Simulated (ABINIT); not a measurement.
Runs of ABINIT 10.8.3 (patched build) on TiPd. Symmetry: Pm-3m, No. 221, cubic system. Conventional cell: a = 3.180 Å, b = 3.180 Å, c = 3.180 Å, α = 90.00°, β = 90.00°, γ = 90.00°. Pd (site symmetry m-3m) has 8 Ti at 2.75 Å as nearest neighbours. Ti (site symmetry m-3m) is surrounded by 8 Pd at 2.75 Å. 

| task | level | potentials or basis | k mesh | cutoff (eV) | fine-grid cutoff | mesh quality | gap on the mesh (eV) | pressure (GPa) |
| --- | --- | --- | --- | --- | --- | --- | --- | --- |
| single point | LDA | JTH PAW LDA v2.0 | 5 × 5 × 5 | 626 | 1224.51 eV | coarse | none | (a) |
| single point | LDA | JTH PAW LDA v2.0 | 10 × 10 × 10 | 626 | 1224.51 eV | not flagged | none | -11.2 |
| band structure | LDA | PseudoDojo NC SR LDA v0.4 stringent | 8 × 8 × 8 | 1143 | - | not flagged | none | -11.6 |
| band structure | LDA | JTH PAW LDA v2.0 | 8 × 8 × 8 | 626 | 1224.51 eV | not flagged | none | -11.2 |
| band structure | PBEsol | PseudoDojo NC SR PBEsol v0.4.1 standard | 8 × 8 × 8 | 1143 | - | not flagged | none | -6.9 |
| single point | LDA | JTH PAW LDA v2.0 | 6 × 6 × 6 | 626 | 1224.51 eV | not flagged | none | -11.6 |
| band structure | LDA-PZ | JTH PAW LDA v2.0 | 8 × 8 × 8 | 626 | 1224.51 eV | not flagged | none | -11.1 |
| single point | LDA | JTH PAW LDA v2.0 | 3 × 3 × 3 | 626 | 1224.51 eV | coarse | none | -12.4 |

Alike in all rows: no spin polarisation; cell as given; smearing fermi-dirac 0.05 eV.

Fill in the values left out.

(a) -10.5.

Caveats: some runs use coarse meshes.

A k mesh can miss the band edges, and the runs leave out spin-orbit coupling on Pd.

A gap of «none» marks a metal or a gap under the smearing width.

Not every run made on this cell is shown here.

Wall-clock times with 2 atoms in the input: LDA single point (4 runs), 6.7 to 75 s each; LDA band structure (2 runs), 81 s to 2.1 min each; PBEsol band structure, 1.9 min; LDA-PZ band structure, 2.2 min. They ran on one thread of Arm Neoverse V1. Launch command: `abinit run.abi > log 2>&1`. This isn't a like-for-like benchmark. The hosts were shared, so the times are rough.
